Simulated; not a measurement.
**Li in ZrBr**

All numbers below come from an electronic-structure code, DFT PBE+D3(BJ), scalar-relativistic, plane waves, PAW.

Cutoff 420 eV; k points 12×12×12 on the computed 4-atom cell (Γ-centred); Gaussian smearing, width 0.10 eV; no spin polarisation for the host; each changed cell takes a mesh and smearing chosen by its own gap and starts from the host's moments or customary ones, or runs without spin. Cells and atoms are relaxed to the nearest stationary point that keeps the symmetry of their start (forces under 0.02 to 0.04 eV/Å, stress under 0.1 to 0.2 GPa); energies are at zero smearing, without zero-point or thermal terms.

Relaxed host (gap on the mesh 0 eV):

```
Zr Br
1.0
     1.74343    1.00657    9.33117
    -1.74343    1.00657    9.33117
     0.00000   -2.01313    9.33117
Zr Br
2 2
Cartesian
  0.0000 0.0000 5.8326
  0.0000 0.0000 22.1609
  0.0000 0.0000 10.9392
  0.0000 0.0000 17.0543
```

Cases: (1) 1 Li in a 1×1×1 repeat of the cell, at (0.000 0.000 0.000) in fractions of that repeat, 2.58 Å from the nearest atom of the relaxed host.

Task: Give the energy per Li taken from Li metal (negative: uptake is favourable), the mean voltage, the swelling and the final surroundings.

Result:
```json
{"case": "1", "formula": "LiZr2Br2", "energy per Li (eV)": "0.28", "mean voltage (V)": "-0.28", "ΔV (%)": "+6.5", "principal strains (%)": "+6.5 0.0 0.0", "nearest host atoms of the first Li": "6 (Br) from 2.60 Å", "gap (eV)": "0"}
```

Each ion keeps what symmetry its start has, so a lower place off a symmetric site can be missed, above all for H.

Voltages count 1 electron per Li and hold for the ions inside the host, not for its break-up into other phases.

Relaxed structure of case 1:

```
Zr Br Li
1.0
     1.74314    1.00640    9.93739
    -1.74314    1.00640    9.93739
     0.00000   -2.01280    9.93739
Zr Br Li
2 2 1
Cartesian
  0.0000 0.0000 6.0716
  0.0000 0.0000 23.7406
  0.0000 0.0000 11.5862
  0.0000 0.0000 18.2260
  0.0000 0.0000 0.0000
```

Spin polarisation was left out, and a magnetic state may lie lower.

Cost: 2 runs of about 5.1 core-minutes in all, on Arm Neoverse V2 (shared hosts).